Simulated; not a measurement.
# GaGeTe (R-3m): relaxation of cell and atoms with PBEsol

Aim: the relaxation of cell and atoms of GaGeTe with PBEsol.

Program: an electronic-structure code. These are calculated values, not measurements. Logs are shortened: lines on timing, memory, paths and dates and some standing lists are left out, and cuts for length are marked.

### Step 1. The crystal as given

It takes space group R-3m (No. 166, trigonal). Conventional cell: a = 4.072 Å, b = 4.072 Å, c = 36.015 Å, α = 90.00°, β = 90.00°, γ = 120.00°. Te (site symmetry 3m) is surrounded by 3 Ga at 2.67 Å. Around Ge (site symmetry 3m) lie 1 Ga at 2.44 Å and 3 Ge at 2.48 Å. Ga (site symmetry 3m) is surrounded by 1 Ge at 2.44 Å and 3 Te at 2.67 Å.

The cell is a database's computed one.

### Step 2. Relaxation of cell and atoms, PBEsol

input.yaml reads:

```yaml
crystal:
  lattice:
    - [2.0360825463, 1.1755328062, 12.0049082522]
    - [-2.0360825463, 1.1755328062, 12.0049082522]
    - [0.0, -2.3510656124, 12.0049082522]
  atoms:
    - { symbol: Te, position: [0.88636525, 0.88636525, 0.88636525] }
    - { symbol: Te, position: [0.11363475, 0.11363475, 0.11363475] }
    - { symbol: Ge, position: [0.67776313, 0.67776313, 0.67776313] }
    - { symbol: Ge, position: [0.32223687, 0.32223687, 0.32223687] }
    - { symbol: Ga, position: [0.74540703, 0.74540703, 0.74540703] }
    - { symbol: Ga, position: [0.25459297, 0.25459297, 0.25459297] }
hamiltonian:
  xc: pbesol
  pseudopotentials: { kind: paw }
kpoints:
  mp_grid: { grid: [8, 8, 8] }
scf:
  occupations: { method: fermi_dirac, width: 0.05 }
output:
  forces: true
  stress: true
  eigenvalues: true
relax:
  f_tol: 0.01
  max_steps: 40
  cell: { stress_tol: 0.05 }
```

Potentials or basis: built-in PAW.

The run is started by

```sh
> dft run input.yaml --threads 2 --pin off --max-ram 5632MiB --backend cpu --events-out ev --progress --plain --runs-dir out
```

The log of the run:

```text
Warning: RAYON_NUM_THREADS=2 ignored (pool sized by the plan → 2); use --threads N
basis.fft_grid_basis auto: the FFT boxes are laid along the combinations [[1, 0, -1], [0, 1, -1], [0, 0, 1]] of the cell's own vectors, 4.072, 4.072 and 12.233 Å long. The dense box has 30×30×90 points. Along the cell's own vectors, as sized, it would have 90×90×90, 9.00 times as many. Of the 12 symmetry operations that the crystal satisfies within crystal.symmetry.tolerance (time reversal apart; of a slab, those that keep its plane) the dense box along the cell's own vectors carries 12, and the one as laid loses 8 of those. basis.fft_grid_basis: typed keeps the cell's own vectors: state it where this run's energies or levels are differenced outside the engine with another run's, or held beside a run that keeps those vectors.
Engine: dft, aarch64-unknown-linux-gnu
Pseudopotentials: kind: paw
Pseudopotential: Te, paw, valence charge 16, recommended cutoff 420 eV (normal), Te.paw
Pseudopotential: Ge, paw, valence charge 14, recommended cutoff 420 eV (normal), Ge.paw
Pseudopotential: Ga, paw, valence charge 13, recommended cutoff 420 eV (normal), Ga.paw
Functional definition: PBEsol
  exchange = pbesol_x
  correlation = pbesol_c
Crystal: 6 atoms, lattice volume = 172.401 Å³
Basis set: ecut = 420 eV, 3383 PW (Γ), FFT grids on a1−a3, a2−a3, a3, exchange–correlation on 60×60×180 points (8 copies of the dense FFT grid, shifted against one another)
Bands: 52, of which v1, the nominal top of the filled ones, is band 43 counted from 1 (42 counted from 0)
Symmetry: 12 space group operations
Space group: R-3m (ITA 166), of the structure as read, at distance tolerance 5.6e-5 Å
k-points: 65 of 512
Non-local potential: Te, projectors of the file, l = 0: 2, l = 1: 2, l = 2: 2, l = 3: 2
Non-local potential: Ge, projectors of the file, l = 0: 2, l = 1: 2, l = 2: 3, l = 3: 1
Non-local potential: Ga, projectors of the file, l = 0: 2, l = 1: 2, l = 2: 3, l = 3: 1
PAW form: soft (Blöchl's): semilocal exchange-correlation on the pseudo side does not see the compensation charge
PAW frozen core: Te, regenerated for the run's functional, and the local potential with it (the file was generated under x = pbe(κ = 0.804, μ = 0.2195149727645171), c = pbe(β = 0.06672455060314922))
PAW frozen core: Ge, regenerated for the run's functional, and the local potential with it (the file was generated under x = pbe(κ = 0.804, μ = 0.2195149727645171), c = pbe(β = 0.06672455060314922))
PAW frozen core: Ga, regenerated for the run's functional, and the local potential with it (the file was generated under x = pbe(κ = 0.804, μ = 0.2195149727645171), c = pbe(β = 0.06672455060314922))
PAW one-centre angular grid: Te, 590 points (default); XC on 64 Gauss nodes
PAW one-centre angular grid: Ge, 590 points (default); XC on 64 Gauss nodes
PAW one-centre angular grid: Ga, 590 points (default); XC on 64 Gauss nodes
Initial density: superposition of atomic densities (neutral atoms: chi_scale 0, normalization atom), corrected by the library's trained network
Initial wavefunctions: pseudopotential atomic-orbital guess
Functional: x = pbesol(κ = 0.804, μ = 0.12345679012345678), c = pbesol(β = 0.046)
SCF iter   1: F=—  HF=-29797.665861 eV  |F-HF|=—  |Δ(HF+E_count)|=         —  Δρ=2.67e-3  dr2=1.78e-2  ethr=1.77e-3  ⟨swp⟩=6.9  Hψ=12967  notcnv=0  defer=12
preconditioner: auto → Resta (q_TF=auto, 2.430 Å⁻¹)  ε∞=3.2  [insulator: Δε(μ)=0.258 eV  Ē_g=12.885 eV  σ=0.050 eV  W_gap=0.86  n_scr=44 (ndim 8)  ℏωp=19.2 eV  f_vac=0.118  D(μ)=0.01/eV (n_scr^D=0)  ε∞_Penn≈3.2]
SCF iter   2: F=—  HF=-29797.657496 eV  |F-HF|=—  |Δ(HF+E_count)|=   8.36e-3  Δρ=1.49e-3  dr2=5.15e-3  ethr=2.07e-5  ⟨swp⟩=2.4  Hψ=5907  notcnv=0  defer=65
SCF iter   3: F=—  HF=-29797.657152 eV  |F-HF|=—  |Δ(HF+E_count)|=   3.44e-4  Δρ=4.51e-4  dr2=9.50e-4  ethr=5.99e-6  ⟨swp⟩=2.0  Hψ=5779  notcnv=0  defer=65
SCF iter   4: F=—  HF=-29797.657046 eV  |F-HF|=—  |Δ(HF+E_count)|=   1.05e-4  Δρ=1.85e-4  dr2=1.50e-4  ethr=1.10e-6  ⟨swp⟩=2.0  Hψ=5392  notcnv=0  defer=65
SCF iter   5: F=—  HF=-29797.657083 eV  |F-HF|=—  |Δ(HF+E_count)|=   3.68e-5  Δρ=7.62e-5  dr2=1.65e-5  ethr=1.74e-7  ⟨swp⟩=2.0  Hψ=3723  notcnv=0  defer=65
SCF iter   6: F=—  HF=-29797.657085 eV  |F-HF|=—  |Δ(HF+E_count)|=   2.32e-6  Δρ=2.30e-5  dr2=1.51e-6  ethr=1.92e-8  ⟨swp⟩=2.0  Hψ=5389  notcnv=0  defer=65
SCF iter   7: F=—  HF=-29797.657087 eV  |F-HF|=—  |Δ(HF+E_count)|=   1.20e-6  Δρ=9.62e-6  dr2=1.77e-7  ethr=1.75e-9  ⟨swp⟩=2.0  Hψ=5396  notcnv=0  defer=65
SCF iter   8: F=-29797.657087 eV  HF=-29797.657087 eV  |F-HF|=4.33e-10  |Δ(HF+E_count)|=   8.89e-8  Δρ=2.86e-6  dr2=2.01e-8  ethr=1.16e-10  ⟨swp⟩=10.6  Hψ=14345  notcnv=0
SCF 1 converged in 8 iterations: F = -29797.657087 eV  dr2 = 2.01e-8
[... 55 lines left out ...]
relax step   5: F+E_penalty+E_count = -29797.67406089 eV  Δ(F+E_penalty+E_count) = -7.047e-6 eV  max|allowed force component| = 6.767e-4 eV/Å  Δτ_max = 0.0006 Å  P = -0.008 GPa  Ω = 165.319 Å³  energy of the carried Pulay correction = +1.199e-3 eV  (8 SCF iters, dr2 threshold 1.39e-8 eV, accepted)
Basis set: ecut = 420 eV, 3231 PW (Γ), FFT grids on a1−a3, a2−a3, a3, exchange–correlation on 60×60×160 points (8 copies of the dense FFT grid, shifted against one another)
Initial wavefunctions: pseudopotential atomic-orbital guess (no wavefunctions were taken with the density)
iter 1 solved again at ethr=3.42e-7 eV; its pass at ethr=3.10e-3 eV (dr2=2.94e-4 eV) is discarded
SCF iter   1: F=—  HF=-29797.672869 eV  |F-HF|=—  |Δ(HF+E_count)|=         —  Δρ=3.96e-5  dr2=6.03e-7  ethr=3.42e-7  ⟨swp⟩=3.3  Hψ=21254  notcnv=0
preconditioner: auto → Kerker (q_TF=auto, 2.447 Å⁻¹)  [metal: Δε(μ)=0.100 eV  Ē_g=12.951 eV  σ=0.050 eV  W_gap=0.44  n_scr=44 (ndim 8)  ℏωp=19.6 eV  f_vac=0.066  D(μ)=0.05/eV (n_scr^D=0)]
SCF iter   2: F=—  HF=-29797.672870 eV  |F-HF|=—  |Δ(HF+E_count)|=   1.22e-6  Δρ=3.29e-5  dr2=7.28e-7  ethr=7.02e-10  ⟨swp⟩=2.5  Hψ=6252  notcnv=0
SCF iter   3: F=—  HF=-29797.672870 eV  |F-HF|=—  |Δ(HF+E_count)|=   8.34e-8  Δρ=8.93e-6  dr2=5.55e-8  ethr=7.02e-10  ⟨swp⟩=2.0  Hψ=4419  notcnv=0
SCF iter   4: F=—  HF=-29797.672870 eV  |F-HF|=—  |Δ(HF+E_count)|=   6.63e-8  Δρ=2.10e-6  dr2=8.13e-9  ethr=6.45e-11  ⟨swp⟩=2.0  Hψ=4870  notcnv=0
SCF iter   5: F=—  HF=-29797.672870 eV  |F-HF|=—  |Δ(HF+E_count)|=  3.20e-10  Δρ=9.74e-7  dr2=1.96e-9  ethr=9.46e-12  ⟨swp⟩=2.0  Hψ=5367  notcnv=0
SCF iter   6: F=—  HF=-29797.672870 eV  |F-HF|=—  |Δ(HF+E_count)|=  6.91e-10  Δρ=3.47e-7  dr2=5.33e-10  ethr=2.28e-12  ⟨swp⟩=2.0  Hψ=5332  notcnv=0
SCF iter   7: F=—  HF=-29797.672870 eV  |F-HF|=—  |Δ(HF+E_count)|=  4.37e-11  Δρ=1.01e-7  dr2=1.69e-10  ethr=1.00e-12  ⟨swp⟩=2.0  Hψ=4050  notcnv=0
SCF iter   8: F=—  HF=-29797.672870 eV  |F-HF|=—  |Δ(HF+E_count)|=  7.28e-12  Δρ=5.55e-8  dr2=6.59e-11  ethr=1.00e-12  ⟨swp⟩=4.5  Hψ=10387  notcnv=0
SCF iter   9: F=-29797.672870 eV  HF=-29797.672870 eV  |F-HF|=1.46e-11  |Δ(HF+E_count)|=  7.28e-12  Δρ=2.61e-8  dr2=7.66e-12  ethr=1.00e-12  ⟨swp⟩=4.0  Hψ=9244  notcnv=0
SCF 6 converged in 9 iterations: F = -29797.672870 eV  dr2 = 7.66e-12
relax step   6: F+E_penalty+E_count = -29797.67286996 eV  Δ(F+E_penalty+E_count) = +1.191e-3 eV  max|allowed force component| = 6.982e-4 eV/Å  Δτ_max = 0.0000 Å  P = -0.008 GPa  Ω = 165.319 Å³  stress off target by 8.79e-3 GPa  SCF on the basis re-selected at this cell (its energy is not comparable with the rows above)  (9 SCF iters)
basis re-selected at this cell: Δ(F+E_penalty+E_count) = +1.191e-3 eV, ΔP = +0.000 GPa vs the last step (what re-selecting the basis moved, of the pressure what is left beyond the Pulay correction that the steps carried, after the strain that the cell walked since its last selection, with what the two solves' SCF thresholds leave and, on support functions, any second-order correction that the steps lacked; it is no measure of the basis error at this ecutwfc). The dense FFT grid was sized anew with the basis: this SCF ran on 30×30×80 points, the steps before it on 30×30×90, so part of this shift can come from that change (see relax.cell in the input reference). This SCF's stress stands 8.79e-3 GPa from its target on what of the cell is left free (relax.cell.stress_tol is 5.00e-2 GPa) and its largest allowed force component is 6.98e-4 eV/Å (relax.f_tol is 1.00e-2 eV/Å): within both
SCF converged after 9 iterations
Free energy (F): -29797.672870 eV
Harris-Foulkes:  -29797.672870 eV  (|F-HF|=1.46e-11)
Internal energy: -29797.672362 eV  (E = F + TS)
E sigma→0 (E₀):  -29797.672616 eV
Entropy (-TS):   -0.000507 eV (-0.085 meV/atom)
Fermi energy:    7.884821 eV
--- Per-component energies (eV) ---
  E_band       = -1012.993712
  E_kinetic    = 815.695341
  E_local      = -12670.766167  (includes V_loc(G=0)·N_el)
  E_nonlocal   = 1075.273730
  E_hartree    = 6213.836007
  E_xc         = -533.358576
  E_vxc        = -453.428587  (∫ρ·V_xc dr)
  E_paw        = -17025.350007  (= ΣΔE_a)
  E_vpaw       = -2207.440030  (= ΣTr[D̂ρ^β])
  E_aug_tail   = -0.000014  (compensation charges beyond the density's cutoff)
  E_ewald      = -7677.314135
  E_core_change = 4.311458  (= ΣΔE_core)
  E_smearing   = -0.000507  (= −TS)
  E_closure    = -0.000000  (closes the sum)
  Σ components = -29797.672870   (vs F -29797.672870, Δ=0.00e0)
--- Forces (eV/Å), atoms counted from 1 ---
  atom   1  Te     0.00000000    -0.00000000    -0.00040906
  atom   2  Te    -0.00000000     0.00000000     0.00040906
  atom   3  Ge     0.00000000     0.00000000     0.00069818
  atom   4  Ge    -0.00000000    -0.00000000    -0.00069818
  atom   5  Ga     0.00000000    -0.00000000     0.00031627
  atom   6  Ga    -0.00000000     0.00000000    -0.00031627
  max |Σ_I F_I| component: 1.16e-18 eV/Å
--- Stress (GPa, compression-positive) ---
       -0.008790       0.000000      -0.000000
        0.000000      -0.008790      -0.000000
       -0.000000      -0.000000      -0.005140
  P = ⅓ Tr σ = -0.0076 GPa (-0.076 kbar)
--- Band table (eV; the first three rows and the last of 65) ---
  k-point 0: bands = ["-29.2719", "-29.2719", "-29.2718", "-29.2718", "-29.2172", "-29.2172", "-29.2164", "-29.2164", "-29.1985", "-29.1981", "-16.9541", "-16.9541", "-16.8886", "-16.8886", "-16.8405", "-16.8136", "-16.7277", "-16.7277", "-16.7021", "-16.7021", "-7.5372", "-7.5372", "-7.5371", "-7.5371", "-7.5299", "-7.5202", "-7.4771", "-7.4771", "-7.4768", "-7.4768", "-5.1000", "-4.8020", "-3.8347", "0.8456", "2.0841", "5.1382", "6.4095", "6.4095", "6.5438", "6.6363", "6.6363", "7.0554", "7.0554", "8.1752", "9.0940", "9.3109", "10.3635", "10.3635", "11.3551", "11.3551", "11.6890", "11.6890"]
  k-point 1: bands = ["-29.2719", "-29.2718", "-29.2714", "-29.2713", "-29.2174", "-29.2173", "-29.2166", "-29.2164", "-29.1982", "-29.1978", "-16.9591", "-16.9564", "-16.8837", "-16.8792", "-16.8438", "-16.8097", "-16.7380", "-16.7360", "-16.6972", "-16.6944", "-7.5504", "-7.5493", "-7.5341", "-7.5339", "-7.5229", "-7.5148", "-7.4802", "-7.4800", "-7.4774", "-7.4771", "-4.9446", "-4.6558", "-3.6749", "0.8459", "2.1705", "4.5365", "5.1907", "5.3820", "6.1141", "6.3231", "6.3347", "6.8217", "6.9206", "9.1549", "9.5276", "9.9226", "10.1781", "10.7432", "11.3067", "11.5774", "11.6559", "12.3212"]
  k-point 2: bands = ["-29.2719", "-29.2718", "-29.2700", "-29.2699", "-29.2178", "-29.2174", "-29.2171", "-29.2165", "-29.1974", "-29.1972", "-16.9673", "-16.9567", "-16.8810", "-16.8602", "-16.8533", "-16.7954", "-16.7551", "-16.7450", "-16.6956", "-16.6842", "-7.5738", "-7.5726", "-7.5269", "-7.5268", "-7.5147", "-7.5079", "-7.4861", "-7.4858", "-7.4778", "-7.4775", "-4.5112", "-4.2542", "-3.2141", "0.6611", "2.1265", "2.9963", "3.9719", "4.1490", "5.5787", "5.7330", "5.9132", "6.3478", "6.8213", "8.7403", "9.1652", "9.6417", "10.2206", "11.1940", "11.8461", "12.3277", "12.3562", "13.0344"]
  k-point 64: bands = ["-29.2719", "-29.2719", "-29.2718", "-29.2718", "-29.2172", "-29.2172", "-29.2164", "-29.2164", "-29.1985", "-29.1981", "-16.9541", "-16.9541", "-16.8886", "-16.8886", "-16.8405", "-16.8136", "-16.7277", "-16.7277", "-16.7021", "-16.7021", "-7.5372", "-7.5372", "-7.5371", "-7.5371", "-7.5300", "-7.5202", "-7.4771", "-7.4771", "-7.4768", "-7.4768", "-5.0326", "-4.9020", "-3.7854", "0.5805", "2.8370", "4.0527", "6.4850", "6.4850", "6.5279", "6.5279", "7.0919", "7.0919", "7.8604", "7.9603", "8.5291", "9.2765", "10.3881", "10.3881", "11.2354", "11.2354", "11.7625", "11.7625"]
--- Relaxed structure (5 steps of the walk, 5 accepted, 1 SCFs on fresh bases) ---
  F+E_penalty+E_count = -29797.67286996 eV   max|allowed force component| = 6.982e-4 eV/Å   (the final SCF, on the basis selected at the relaxed cell)
  cell:  # Å, volume = 165.3193 Å³
    - [2.025701306297495, 1.1695391944886373, 11.630064967407803]
    - [-2.025701306297495, 1.1695391944886373, 11.630064967407803]
    - [-1.404045674464945e-33, -2.3390783889772746, 11.630064967407803]
  atoms:
    - { symbol: Te, position: [0.8825542107662768, 0.8825542107662768, 0.8825542107662768] }
    - { symbol: Te, position: [0.11744578923372312, 0.11744578923372312, 0.11744578923372312] }
    - { symbol: Ge, position: [0.6781027339891468, 0.6781027339891468, 0.6781027339891468] }
    - { symbol: Ge, position: [0.3218972660108535, 0.3218972660108535, 0.3218972660108535] }
    - { symbol: Ga, position: [0.7478096240332247, 0.7478096240332247, 0.7478096240332247] }
    - { symbol: Ga, position: [0.2521903759667753, 0.2521903759667753, 0.2521903759667753] }
```

Run time: 90 s. Hardware: 2 threads of Arm Neoverse V2, shared host; peak memory 0.76 GiB.

Results:

| Property | Result |
| --- | --- |
| Free energy | -29797.6729 eV |
| Relaxed volume | 27.55 Å³/atom |
| Relaxed cell | a = 11.863 Å, b = 11.863 Å, c = 11.863 Å, α = 19.66°, β = 19.66°, γ = 19.66° |
| Space group after relaxing (to 0.05 Å) | R-3m (No. 166) |
| Energy gained by relaxing | 2.6 meV/atom |
| Ionic steps | 6 |
| Pressure after relaxing | 0.0 GPa |
| Band gap on the k mesh | 0.10 eV, direct |

Step by step:
| step | energy change (eV) | largest force (eV/Å) | volume (Å³) |
| --- | --- | --- | --- |
| 1 | 0.0000 | 0.0280 | 172.40 |
| 2 | -0.0101 | 0.0820 | 166.54 |
| 3 | -0.0154 | 0.0486 | 165.49 |
| 4 | -0.0170 | 0.0105 | 165.12 |
| 5 | -0.0170 | 0.0007 | 165.32 |
| 6 | -0.0158 | 0.0007 | 165.32 |

Final structure:
```xyz
6
Lattice="2.0257 1.1695 11.6301 -2.0257 1.1695 11.6301 0.0000 -2.3391 11.6301" Properties=species:S:1:pos:R:3 pbc="T T T"
Te    0.0000    0.0000   30.7925
Te    0.0000    0.0000    4.0977
Ge    0.0000    0.0000   23.6591
Ge    0.0000    0.0000   11.2311
Ga    0.0000    0.0000   26.0912
Ga    0.0000    0.0000    8.7990
```

Caveat: the plane-wave basis is chosen anew once the cell has moved, so the energies of steps on either side of that aren't comparable; spin-orbit coupling is left out, which moves the levels of the heavy elements; the PAW data sets come from PBE, with cores solved anew for the run's functional, which leaves a small shift of forces and pressure. A k mesh can miss the band edges.

### Step 3. The reference run

An earlier run on the cell as given: functional PBEsol; potentials or basis built-in PAW; cutoff 420 eV (not typed: the program's choice for these potentials); k mesh 8 × 8 × 8; occupations fermi-dirac, width 0.05 eV; no spin polarisation.

- Pressure: -0.6 GPa
- Largest force: 0.028 eV/Å
- Band gap on the k mesh: 0.22 eV, direct
